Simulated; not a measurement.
# CdTe: response to strain, part 2 of 2

Aim: deform CdTe (equal xy, yz and zx engineering shear strains of +3 %) and compute stress, forces and field gradients with LAPW, PAW and all-electron datasets made for the crystal.

DFT PBE; a Materials Project cell. «Crystal datasets» are all-electron PAW datasets made for this crystal.

### Step 5. All-electron PAW on datasets made for the crystal

input.yaml reads:

```yaml
crystal:
  lattice:
    - [4.6332671542, 0.0694990073, 0.0694990073]
    - [-2.2564456712, 3.9777775544, 0.0254384022]
    - [0.1140364827, 0.1140364827, 7.60243218]
  atoms:
    - { symbol: Cd, position: [0.3333333333, 0.6666666667, 0.00036456] }
    - { symbol: Cd, position: [0.6666666667, 0.3333333333, 0.50036456] }
    - { symbol: Te, position: [0.3333333333, 0.6666666667, 0.37463544] }
    - { symbol: Te, position: [0.6666666667, 0.3333333333, 0.87463544] }
kpoints:
  mp_grid: { grid: [8, 8, 4] }
scf:
  occupations: { method: fermi_dirac, width: 0.01 }
hamiltonian:
  xc: pbe
  pseudopotentials: { kind: all_electron, datasets: crystal }
output:
  forces: true
  stress: true
  eigenvalues: true
  efg: { contact_densities: true }
```

On the command line:

```sh
$ dft run input.yaml --threads 1 --pin off --max-ram 4096MiB --backend cpu --events-out ev --progress --plain --runs-dir out
```

Log:

```text
hamiltonian.pseudopotentials.datasets: crystal makes datasets for this crystal and solves the spheres of its atoms anew in each pass: cutoff 240.0 eV, the density's 960.0 eV; for an error of 0.50 meV an atom under PBE, 2.0 meV for the cell; an energy difference from a run of another recipe may be off by several times the error for the cell, under r2SCAN by more, where some 0.1 meV an atom stays at smaller errors; Cd in spheres of 1.376 Å, 12 of its electrons in bands, 8 on its site; Te in spheres of 1.376 Å, 6 of its electrons in bands, 10 on its site; only band paths and densities of states list, in semicore columns, the levels of the semicore shells that are solved separately: 4s of Cd, 4p of Cd, 4d of Te
Cd, Te: output.efg is read without spin–orbit coupling, which moves field gradients at and beside such atoms by some per cent and up to a factor of two; PAW files take it under magnetization.noncollinear and magnetization.spin_orbit
Engine: dft
Pseudopotentials: kind: all_electron
Pseudopotential: Cd, paw, valence charge 20, recommended cutoff 240 eV (normal), Koelling and Harmon's equation, gaussian nucleus
Pseudopotential: Te, paw, valence charge 16, recommended cutoff 240 eV (normal), Koelling and Harmon's equation, gaussian nucleus
Functional definition: PBE
  parameter kappa = 0.804
  parameter beta = 0.06672455060314922
  exchange = pbe_x(kappa = kappa, mu = beta*pi^2/3)
  correlation = pbe_c(beta = beta)
Crystal: 4 atoms, lattice volume = 141.243 Å³
Basis set: ecut = 240 eV, 1181 PW (Γ), exchange–correlation on 48×48×80 points (8 copies of the dense FFT grid, shifted against one another)
Bands: 22, of which v1, the nominal top of the filled ones, is band 18 counted from 1 (17 counted from 0)
Symmetry: 1 space group operations
Space group: P1 (ITA 1), of the structure as read, at distance tolerance 5.2e-5 Å
k-points: 132 of 256 (time reversal used)
Non-local potential: Cd, projectors of the file, l = 0: 1, l = 1: 1, l = 2: 2
Non-local potential: Te, projectors of the file, l = 0: 1, l = 1: 1
PAW form: soft (Blöchl's): semilocal exchange-correlation on the pseudo side does not see the compensation charge
PAW one-centre angular grid: Cd, 590 points (default); XC on its mesh's 1869 points in the sphere
PAW one-centre angular grid: Te, 110 points (default); XC on its mesh's 1857 points in the sphere
Initial density: superposition of atomic densities (neutral atoms: chi_scale 0, normalization atom)
Initial wavefunctions: pseudopotential atomic-orbital guess
Functional: x = pbe(κ = 0.804, μ = 0.2195149727645171), c = pbe(β = 0.06672455060314922)
iter 1 solved again at ethr=4.19e-3 eV; its pass at ethr=1.00e-1 eV (dr2=1.51e0 eV) is discarded
SCF iter   1: F=—  HF=-674241.874844 eV  |F-HF|=—  |Δ(HF+E_count)|=         —  Δρ=2.26e-2  dr2=1.45e0  ethr=4.19e-3  ⟨swp⟩=4.4  Hψ=15720  notcnv=0
preconditioner: auto → Resta (q_TF=auto, 2.172 Å⁻¹)  ε∞=4.9  [insulator: Δε(μ)=0.981 eV  Ē_g=9.454 eV  σ=0.010 eV  W_gap=1.00  n_scr=22 (ndim 8)  ℏωp=18.7 eV  f_vac=0.029  D(μ)=0.00/eV (n_scr^D=0)  ε∞_Penn≈4.9]
SCF iter   2: F=—  HF=-674241.476167 eV  |F-HF|=—  |Δ(HF+E_count)|=   3.99e-1  Δρ=1.16e-2  dr2=2.96e-1  ethr=4.04e-3  ⟨swp⟩=2.5  Hψ=5930  notcnv=0  defer=5
iter 3 solved again at ethr=5.37e-5 eV; its pass at ethr=8.23e-4 eV (dr2=1.93e-2 eV) is discarded
SCF iter   3: F=—  HF=-674241.419030 eV  |F-HF|=—  |Δ(HF+E_count)|=   5.71e-2  Δρ=3.53e-3  dr2=1.84e-2  ethr=5.37e-5  ⟨swp⟩=2.9  Hψ=13992  notcnv=0  defer=32
SCF iter   4: F=—  HF=-674241.418314 eV  |F-HF|=—  |Δ(HF+E_count)|=   7.16e-4  Δρ=1.63e-3  dr2=3.11e-3  ethr=5.11e-5  ⟨swp⟩=3.4  Hψ=7980  notcnv=0  defer=32
SCF iter   5: F=—  HF=-674241.422252 eV  |F-HF|=—  |Δ(HF+E_count)|=   3.94e-3  Δρ=4.95e-4  dr2=4.29e-4  ethr=8.64e-6  ⟨swp⟩=3.3  Hψ=6318  notcnv=0  defer=40
SCF iter   6: F=—  HF=-674241.422447 eV  |F-HF|=—  |Δ(HF+E_count)|=   1.95e-4  Δρ=2.23e-4  dr2=1.18e-4  ethr=1.19e-6  ⟨swp⟩=2.7  Hψ=6653  notcnv=0  defer=21
SCF iter   7: F=—  HF=-674241.422604 eV  |F-HF|=—  |Δ(HF+E_count)|=   1.57e-4  Δρ=6.36e-5  dr2=7.52e-6  ethr=3.28e-7  ⟨swp⟩=3.5  Hψ=7016  notcnv=0  defer=35
SCF iter   8: F=—  HF=-674241.422636 eV  |F-HF|=—  |Δ(HF+E_count)|=   3.21e-5  Δρ=1.77e-5  dr2=8.16e-7  ethr=2.09e-8  ⟨swp⟩=3.3  Hψ=6974  notcnv=0  defer=14
SCF iter   9: F=-674241.422638 eV  HF=-674241.422638 eV  |F-HF|=9.70e-8  |Δ(HF+E_count)|=   1.74e-6  Δρ=4.70e-6  dr2=4.07e-8  ethr=2.27e-9  ⟨swp⟩=3.2  Hψ=6768  notcnv=0  defer=6
SCF 1 converged in 9 iterations: F = -674241.422639 eV  dr2 = 4.07e-8
  Residual-converged pass: ⟨swp⟩=4.0  Hψ=8032  notcnv=0  max |occ|·‖R‖ = 6.6e-6 eV (tolerance 6.7e-6 eV)  dr2=4.16e-8  dr2_onsite=2.64e-8  max |Δocc| = 3.5e-19
SCF converged after 9 iterations
Free energy (F): -674241.422639 eV
Harris-Foulkes:  -674241.422638 eV  (|F-HF|=9.70e-8)
Internal energy: -674241.422639 eV  (E = F + TS)
E sigma→0 (E₀):  -674241.422639 eV
Past the cutoff: the bands carry plane waves up to 1.75 times it, of which those up to 1.5 times it add -0.000354 eV an atom, each by itself; the spheres take 0.000422 eV an atom off the energy for waves past 1.75 times it
By the cutoff:   a pressure is off by up to 0.007 GPa (1.2 times the spheres' own share and the shells' term, over an atom's volume, and 0.004 GPa: a bound that held against runs at twice the plane waves)
Past the cutoffs: a stress includes 0.0016 GPa for waves and charges beyond them, in addition to the slope of what the spheres take
In the spheres:  the bands' charges fall short by 3.6e-6 e at most (sound up to 1e-3), those of shells solved beside the bands by 3.6e-7 e (sound up to 5e-4)
Fermi energy:    8.647228 eV
--- Per-component energies (eV) ---
  The terms above E_closure are by the made datasets' own strengths, without shells solved beside the bands.
--- Forces (eV/Å), atoms counted from 1 ---
  atom   1  Cd    -0.21065385    -0.08183731     0.01550331
  atom   2  Cd     0.03163767    -0.09472843     0.00224912
  atom   3  Te    -0.06478721     0.09492101     0.00144714
  atom   4  Te     0.24380744     0.08164794    -0.01922069
  max |Σ_I F_I| component: 2.11e-5 eV/Å
--- Stress (GPa, compression-positive) ---
        1.076720      -0.783425      -0.484828
       -0.783425       1.056949      -0.482223
       -0.484828      -0.482223       1.021543
  P = ⅓ Tr σ = 1.0517 GPa (10.517 kbar)
  It holds what live shells' own plane waves past their cutoff add
--- PAW observables at the nuclei: V_zz in 10²¹ V/m², potentials from the cell's mean, atoms counted from 1 ---
  atom   1  Cd V_zz =    +2.160164   η = 0.8915   by run symmetry: allowed
            electrostatic potential = -7703.799998 V   contact ρ = 1035900.757326 e/Å³
  atom   2  Cd V_zz =    -1.470965   η = 0.3407   by run symmetry: allowed
            electrostatic potential = -7703.802639 V   contact ρ = 1035900.557346 e/Å³
  atom   3  Te V_zz =    +3.196313   η = 0.2198   by run symmetry: allowed
            electrostatic potential = -8645.955899 V   contact ρ = 1468558.073549 e/Å³
  atom   4  Te V_zz =    +1.877044   η = 0.3868   by run symmetry: allowed
            electrostatic potential = -8645.953262 V   contact ρ = 1468558.066966 e/Å³
--- Band table (eV; the first three rows and the last of 132) ---
  k-point 0: bands = ["-2.7113", "-2.3455", "0.0961", "0.0994", "0.1123", "0.1487", "0.1561", "0.3160", "0.3187", "0.3467", "0.3468", "0.6569", "4.0473", "7.4972", "7.5770", "8.1582", "8.2802", "8.3228", "8.9716", "9.9080"]
  k-point 1: bands = ["-2.6562", "-2.3963", "0.1005", "0.1154", "0.1329", "0.1455", "0.1536", "0.3212", "0.3233", "0.3433", "0.3438", "0.5131", "4.5072", "7.0238", "7.5941", "7.6746", "8.1142", "8.2027", "9.9256", "10.0236"]
  k-point 2: bands = ["-2.5284", "-2.5199", "0.1071", "0.1204", "0.1361", "0.1374", "0.2755", "0.2815", "0.3321", "0.3327", "0.3374", "0.3382", "5.6197", "5.6245", "7.7968", "7.8509", "7.9158", "7.9711", "10.2484", "10.2610"]
  k-point 131: bands = ["-2.2810", "-2.2713", "0.1767", "0.1805", "0.2090", "0.2127", "0.2962", "0.2969", "0.3432", "0.3493", "0.7198", "0.7314", "4.1077", "4.1424", "6.8844", "6.8987", "6.9270", "6.9969", "10.4443", "10.4761"]
```

It took 64 s on 1 thread of Intel Xeon Platinum 8488C (Sapphire Rapids), shared host; peak memory 1.5 GiB.

Read from it: pressure 1.05 GPa; gap on the k mesh 0.65 eV; largest force 0.258 eV/Å; Vzz Cd1 2.16 (η = 0.89), Cd2 -1.47 (η = 0.34), Te3 3.20 (η = 0.22), Te4 1.88 (η = 0.39) (10²¹ V/m²).

### Step 6. Side by side

Stress (GPa, compression positive):

| method | xx | yy | zz | yz | xz | xy |
| --- | --- | --- | --- | --- | --- | --- |
| LAPW | 1.08 | 1.06 | 1.02 | -0.48 | -0.48 | -0.78 |
| PAW | 1.06 | 1.04 | 1.01 | -0.48 | -0.49 | -0.78 |
| crystal datasets | 1.08 | 1.06 | 1.02 | -0.48 | -0.48 | -0.78 |

Forces (eV/Å):

| atom | LAPW x | LAPW y | LAPW z | PAW x | PAW y | PAW z | crystal datasets x | crystal datasets y | crystal datasets z |
| --- | --- | --- | --- | --- | --- | --- | --- | --- | --- |
| Cd1 | -0.211 | -0.082 | 0.016 | -0.210 | -0.082 | 0.015 | -0.211 | -0.082 | 0.016 |
| Cd2 | 0.032 | -0.095 | 0.002 | 0.032 | -0.095 | 0.002 | 0.032 | -0.095 | 0.002 |
| Te3 | -0.065 | 0.095 | 0.001 | -0.065 | 0.095 | 0.002 | -0.065 | 0.095 | 0.001 |
| Te4 | 0.244 | 0.082 | -0.019 | 0.243 | 0.081 | -0.019 | 0.244 | 0.082 | -0.019 |

| method | pressure (GPa) | gap on the k mesh (eV) | largest force (eV/Å) | Vzz Cd1 (10²¹ V/m²) | Vzz Cd2 (10²¹ V/m²) | Vzz Te3 (10²¹ V/m²) | SCF cycles, all passes |
| --- | --- | --- | --- | --- | --- | --- | --- |
| LAPW | 1.05 | 0.65 | 0.258 | – | – | – | 10 |
| PAW | 1.04 | 0.65 | 0.257 | 2.13 | -1.46 | 3.24 | 7 |
| crystal datasets | 1.05 | 0.65 | 0.258 | 2.16 | -1.47 | 3.20 | 9 |

### Step 7. Outcome

The summary covers parts 1 to 2.

```
                                 quantity                                           value
                                 pressure  LAPW 1.05, PAW 1.04, crystal datasets 1.05 GPa
largest shear or deviatoric stress (LAPW)                                        0.78 GPa
```

The largest part of the stress beyond the pressure is 0.78 GPa in size, in the xy component; the atoms are carried along and not relaxed. No run of the undeformed cell stands beside it, so the pressure holds what the given cell had before the change. PAW: stress within 0.01 GPa of LAPW, forces within 1 meV/Å. Crystal datasets: stress within 0.01 GPa of LAPW, forces within 1 meV/Å. Spin-orbit coupling is left out, though the cell holds Te; in elements this heavy it can shift bands and gaps by tenths of an eV.

These are semilocal Kohn-Sham gaps, which aren't the measured quantity. Such gaps usually fall short of the measured ones; spin-orbit coupling, left out here, narrows gaps with Te, so the two errors partly cancel.
